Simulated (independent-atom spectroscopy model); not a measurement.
# Neutron scattering length density of KFe₂S₃

Material: KFe₂S₃, density 3.037 g/cm³ (from a cell in the Crystallography Open Database). Calculated from tabulated bound coherent scattering lengths (real part) and cross sections, with absorption scaled as 1/v; nuclear scattering only.

Wavelength 2.36 Å.

```
Scattering length density                                : 2.30 × 10⁻⁶ Å⁻²
Critical q                                               : 0.0108 Å⁻¹
Absorption coefficient                                   : 0.0856 cm⁻¹
Incoherent coefficient                                   : 0.00808 cm⁻¹
N × coherent cross section (no crystal structure)        : 0.201 cm⁻¹
1/e length, absorption and incoherent                    : 107 mm
X-ray scattering length density at Cu Kα (rₑNΣf₁, Henke) : 24.6 × 10⁻⁶ Å⁻²
```
